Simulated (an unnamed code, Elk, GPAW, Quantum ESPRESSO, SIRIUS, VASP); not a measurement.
# One calculation of CuI, 8 ways

```
I Cu
1.0
     0.00000    3.03150    3.03150
     3.03150    0.00000    3.03150
     3.03150    3.03150    0.00000
I Cu
1 1
Direct
  0.00000 0.00000 0.00000
  0.75000 0.75000 0.75000
```

Alike in all runs: task equation of state; functional PBE; k mesh 8 × 8 × 8; occupations fermi-dirac, width 0.05 eV; no spin polarisation; no spin-orbit coupling.

```csv
program and potentials,plane-wave cutoff (eV),notes,equilibrium volume (Å³/atom),bulk modulus (GPa)
"Elk, all-electron APW+lo, large basis",-,-,28.09,38.9
"SIRIUS, PseudoDojo 0.4.1 PBE standard (scalar relativistic)",1254,-,28.16,39.8
"Quantum ESPRESSO, SSSP 1.3 efficiency PBE",748,-,28.26,39.5
"GPAW, GPAW PAW data sets (gpaw-data 1.2.1)",600,-,28.52,38.4
"SIRIUS, all-electron FP-LAPW, apw+lo standard",-,-,28.08,39.1
"unnamed code, unnamed-code PAW (earlier soft set)",420,-,28.06,39.0
"VASP, PBE PAW files Cu, I, 520 eV",520,-,28.12,38.9
"unnamed code, all-electron LAPW, scalar-relativistic",-,-,28.09,39.0
```

The equilibrium volume spans 28.06 (unnamed code, unnamed-code PAW (earlier soft set)) to 28.52 Å³/atom (GPAW, GPAW PAW data sets (gpaw-data 1.2.1)), with all-electron results at 28.08 to 28.09. The bulk modulus spans 38.4 (GPAW, GPAW PAW data sets (gpaw-data 1.2.1)) to 39.8 GPa (SIRIUS, PseudoDojo 0.4.1 PBE standard (scalar relativistic)), with all-electron results at 38.9 to 39.1.

Differences between rows come from potentials, basis sets and numerical settings, since the functional is the same but for its coding. Runs on potential files found faulty are left out.

Timing (inputs of 2 atoms): PBE equation of state in the unnamed code (2 runs), 20 s to 2.7 min each on one thread. Each time covers all that its run computed. The hosts were shared with other jobs. The unnamed code was a development build. Quantum ESPRESSO was version 7.5.
